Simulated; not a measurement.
# Single run: CeCrO$_{3}$

The input file (plane waves):

```yaml
crystal:
  lattice:
    - [3.87252564, 0.0, 0.0]
    - [0.0, 3.87252564, 0.0]
    - [0.0, 0.0, 3.87252564]
  atoms:
    - { symbol: O, position: [0.5, 0.5, 0.0] }
    - { symbol: O, position: [0.0, 0.5, 0.5] }
    - { symbol: O, position: [0.5, 0.0, 0.5] }
    - { symbol: Cr, position: [0.5, 0.5, 0.5], spin: 2.4 }
    - { symbol: Ce, position: [0.0, 0.0, 0.0], spin: 1.0 }
kpoints:
  mp_grid: { grid: [5, 5, 5], shift: [0, 0, 0] }
magnetization:
  spin_polarized: true
scf:
  occupation: { method: gaussian, width: 0.0312 }
  max_iter: 80
hamiltonian:
  pseudopotentials: { kind: paw }
  xc: r2scan
  hubbard:
    projectors: all-electron-ortho-atomic
    sites:
      - { species: Ce, l: f, u_eff: 2.15 }
      - { species: Cr, l: d, u_eff: 6.91 }
basis:
  ecutwfc: 500
output:
  forces: true
  stress: true
  eigenvalues: true
```

Launch command:

```bash
dft run input.yaml --threads 1 --pin off --max-ram 2560MiB --backend cpu --events-out ev --progress --plain --runs-dir out
```

Origin of the cell: a database entry, scaled a little.

Output:

```
Error: YAML parse error: error: line 17 column 3: unknown field `occupation`, expected one of max_iter, algorithm, n_extra_bands, self_checks, convergence, lower_state_search, omitted_lower_state_checks, lower_solution_reach, mixing, occupations, eigensolver, initial_density, exx
  --> <input>:17:3
   |
15 |   spin_polarized: true
16 | scf:
17 |   occupation: { method: gaussian, width: 0.0312 }
   |   ^ unknown field `occupation`, expected one of max_iter, algorithm, n_extra_bands, self_checks, convergence, lower_state_search, omitted_lower_state_checks, lower_solution_reach, mixing, occupations, eigensolver, initial_density, exx
18 |   max_iter: 80
19 | hamiltonian:
   |
```

Task: What is wrong with this input?

Result: It holds a misspelt key: `scf.occupations` typed as occupation. The input was rejected before any iteration.

The run behind this (5 atoms in its input) lasted 0.03 s of wall time on one thread of Intel Xeon Platinum 8488C (Sapphire Rapids). The host was shared, and the program was a development build.
